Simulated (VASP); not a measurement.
## Ba2LiOsO6 under changes of volume

One of the cells (13.575 Å³/atom); the others are scaled copies at fixed shape and fractional positions:

```
Os Ba O Li
1.0
     0.00000    4.07914    4.07914
     4.07914    0.00000    4.07914
     4.07914    4.07914    0.00000
Os Ba O Li
1 2 6 1
Direct
  0.00000 0.00000 0.00000
  0.75000 0.75000 0.75000
  0.25000 0.25000 0.25000
  0.76700 0.76700 0.23300
  0.23300 0.23300 0.76700
  0.76700 0.23300 0.76700
  0.23300 0.76700 0.76700
  0.23300 0.76700 0.23300
  0.76700 0.23300 0.23300
  0.50000 0.50000 0.50000
```

| Property | Result |
| --- | --- |
| Program | VASP 6.6.1 |
| Functional | PBE |
| Potentials or basis | VASP PAW PBE potentials, release 64 (Os, Ba_sv, O, Li_sv) |
| Cutoff | 520 eV |
| k mesh | 6 × 6 × 6 |
| Occupations | fermi-dirac, width 0.05 eV |
| Spin | no spin polarisation |

| volume (Å³/atom) | energy over the lowest point (meV/atom) | largest force (eV/Å) |
| --- | --- | --- |
| 12.510 | 66.09 | 1.946 |
| 12.776 | 40.58 | 1.501 |
| 13.042 | 21.89 | 1.092 |
| 13.575 | 2.18 | 0.369 |
| 13.841 | 0.00 | 0.049 |
| 14.107 | ? | ? |

Q: What does the run at 14.107 Å³/atom give?

A: Energy over the lowest point 2.23 meV/atom; largest force 0.245 eV/Å.

Worked out: A Birch-Murnaghan fit of order 3 (a polynomial in V^(-2/3)) to the other rows has its minimum at 13.84 Å³/atom with B0 = V·E''(V) = 138 GPa and B' = 4.6 at fixed shape and positions, which overstates the stiffness. It gives 2.22 meV/atom at 14.107 Å³/atom, against the run's 2.23.

Energies are extrapolated to zero smearing.

Caveats: the cutoff is under 1.25 times the usual one of these potentials, so pressure, stress and relaxed cells hold a basis-set (Pulay) error; an odd number of electrons without spin polarisation forces a metal; a magnetic or distorted state may lie lower.

Cost: 6 timed runs behind this (PBE equation of state; inputs of 10 atoms) took 2.4 to 3.5 min of wall time each (median 2.8 min), on one MPI rank of AMD EPYC 7R13 (Zen 3). Launch command: `mpirun -np 1 vasp_std > vasp.out`. The hosts were shared with other jobs, which can slow a run.
